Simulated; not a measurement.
Wanted: the native input for a run.

```
Task                : relaxation of cell and atoms
Functional          : revPBE
Dispersion          : D4
Potentials or basis : built-in PAW
Cutoff              : 420 eV (not typed: the program's choice for these potentials)
k mesh              : 8 × 8 × 8
Occupations         : fermi-dirac, width 0.05 eV
Spin                : no spin polarisation
```

TaRu:

```xyz
2
Lattice="3.1870 0.0000 0.0000 0.0000 3.1870 0.0000 0.0000 0.0000 3.1870" Properties=species:S:1:pos:R:3 pbc="T T T"
Ta    1.5935    1.5935    1.5935
Ru    0.0000    0.0000    0.0000
```

One way to write it, as run:

input.yaml

```yaml
crystal:
  lattice:
    - [3.187, 0.0, 0.0]
    - [0.0, 3.187, 0.0]
    - [0.0, 0.0, 3.187]
  atoms:
    - { symbol: Ta, position: [0.5, 0.5, 0.5] }
    - { symbol: Ru, position: [0.0, 0.0, 0.0] }
hamiltonian:
  xc: revpbe
  pseudopotentials: { kind: paw }
  dispersion: d4
kpoints:
  mp_grid: { grid: [8, 8, 8] }
scf:
  occupations: { method: fermi_dirac, width: 0.05 }
output:
  forces: true
  stress: true
  eigenvalues: true
relax:
  f_tol: 0.01
  max_steps: 40
  cell: { stress_tol: 0.05 }
```

Potentials or basis: built-in PAW.

The run is started by

```bash
$ dft run input.yaml --threads 2 --pin off --max-ram 5632MiB --backend cpu --events-out ev --progress --plain --runs-dir out
```

It gave:

```yaml
Relaxed_volume: 15.79 Å³/atom
Relaxed_cell: a = 3.161 Å, b = 3.161 Å, c = 3.161 Å, α = 90.00°, β = 90.00°, γ = 90.00°
Space_group_after_relaxing_to_0.05_Å: Pm-3m (No. 221)
Energy_gained_by_relaxing: 7.7 meV/atom
Ionic_steps: 4
Pressure_after_relaxing: 0.0 GPa
Band_gap_on_the_k_mesh: none (metal or under the smearing width)
```

Caveat: the plane-wave basis is chosen anew once the cell has moved, so the energies of steps on either side of that aren't comparable; pairwise dispersion overbinds metals, which lowers pressure and volume; the PAW data sets come from PBE, with cores solved anew for the run's functional, which leaves a small shift of forces and pressure.

Run time: 4.9 s on 2 threads of Arm Neoverse V1, with other jobs on the host, peak memory 0.31 GiB.
